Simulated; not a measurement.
A plane-wave DFT run (scalar-relativistic PAW potentials unless the input names others): input and command.

```yaml
crystal:
  lattice:
    - [3.2586851769, 0.0, 0.0]
    - [-1.6293425885, 2.8221041461, 0.0]
    - [0.0, 0.0, 4.3260103409]
  atoms:
    - { symbol: Al, position: [0.3333333333, 0.6666666667, 0.75] }
    - { symbol: Al, position: [0.6666666667, 0.3333333333, 0.25] }
    - { symbol: "N", position: [0.3333333333, 0.6666666667, 0.25] }
    - { symbol: "N", position: [0.6666666667, 0.3333333333, 0.75] }
basis:
  ecutwfc: 420
kpoints:
  mp_grid: { grid: [12, 12, 6] }
hamiltonian:
  xc: PBE-sol
scf:
  occupations: { method: gaussian, width: 0.05 }
  max_iter: 50
output:
  forces: true
  eigenvalues: true
  stress: true
```

```bash
dft run input.yaml --threads 1 --pin off --max-ram 2560MiB --backend cpu --events-out ev --progress --plain --runs-dir out
```

Task: What is wrong with this input?

Result: The program refuses it, because of an unknown functional (hamiltonian.xc: "pbesol" → "PBE-sol"; the functional meant is spelt pbesol). With the sound run's settings it is accepted.

Abridged log:
```
Error: YAML parse error: error: line 16 column 7: hamiltonian.xc: unknown variant `PBE-sol`, expected one of `lda`, `lda-pw`, `pw92`, `pbe`, `pbesol`, `rpbe`, `revpbe`, `blyp`, `pbe0`, `revpbe0`, `b3lyp`, `b3lyp5`, `hse06`, `wpbeh`, `hiss`, `lc_wpbe`, `cam_b3lyp`, `hf`, `r2scan`, `r2scanh`, `r2scan0`, `r2scan50`
  --> <input>:16:7
   |
14 |   mp_grid: { grid: [12, 12, 6] }
15 | hamiltonian:
16 |   xc: PBE-sol
   |       ^ hamiltonian.xc: unknown variant `PBE-sol`, expected one of `lda`, `lda-pw`, `pw92`, `pbe`, `pbesol`, `rpbe`, `revpbe`, `blyp`, `pbe0`, `revpbe0`, `b3lyp`, `b3lyp5`, `hse06`, `wpbeh`, `hiss`, `lc_wpbe`, `cam_b3lyp`, `hf`, `r2scan`, `r2scanh`, `r2scan0`, `r2scan50`
17 | scf:
18 |   occupations: { method: gaussian, width: 0.05 }
   |
```